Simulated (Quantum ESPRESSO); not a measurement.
The system is Al3Cu2.

```
CELL_PARAMETERS angstrom
4.09195 0.00000 0.00000
-2.04598 3.54373 0.00000
0.00000 0.00000 4.99278
ATOMIC_POSITIONS crystal
Cu 0.66667 0.33333 0.16049
Cu 0.33333 0.66667 0.83951
Al 0.66667 0.33333 0.65007
Al 0.33333 0.66667 0.34993
Al 0.00000 0.00000 0.00000
```

The cell comes from a database or a generator and needn't be the stable form of this composition.

- Program: Quantum ESPRESSO 7.5
- Task: single point
- Functional: PBE
- Potentials or basis: SSSP 1.3 efficiency PBE
- Cutoff: 748 eV
- Density cutoff: 5987 eV
- k mesh: 8 × 8 × 6
- Occupations: fermi-dirac, width 0.05 eV
- Spin: no spin polarisation

On this cell: pressure 3.7 GPa; largest force 0.098 eV/Å; band gap on the k mesh none (metal or under the smearing width).

The same run follows on a disturbed copy (atoms moved at random, drawn with an rms of 0.05 Å):

```
Cu Al
1.0
     4.09195    0.00000    0.00000
    -2.04598    3.54373    0.00000
     0.00000    0.00000    4.99278
Cu Al
2 3
Direct
  0.66979 0.33182 0.16768
  0.32861 0.66354 0.84105
  0.65997 0.32290 0.65487
  0.34223 0.66332 0.35039
  0.01813 0.00495 0.99980
```

Question: What does the disturbed cell give?

Answer: The energy (extrapolated to zero smearing) moves by +6.1 meV/atom; pressure 4.0 GPa; largest force 0.603 eV/Å; band gap on the k mesh none (metal or under the smearing width).

Forces on the atoms (eV/Å):
```
Cu   0.275  0.081 -0.132
Cu   0.258  0.003 -0.012
Al   0.121  0.156 -0.124
Al  -0.113  0.014  0.194
Al  -0.542 -0.253  0.074
```

Stress tensor (GPa, compression positive):
```
 3.78 -0.51 -0.05
-0.51  4.20 -0.01
-0.05 -0.01  3.92
```

Cost: of two timed runs behind this (PBE single point; inputs of 5 atoms), the shorter needed 97 s of wall time and the longer 5.1 min, on one thread of Arm Neoverse V2. Launch command: `OMP_NUM_THREADS=1 pw.x -in pw.in > pw.out`. The hosts were shared with other jobs.
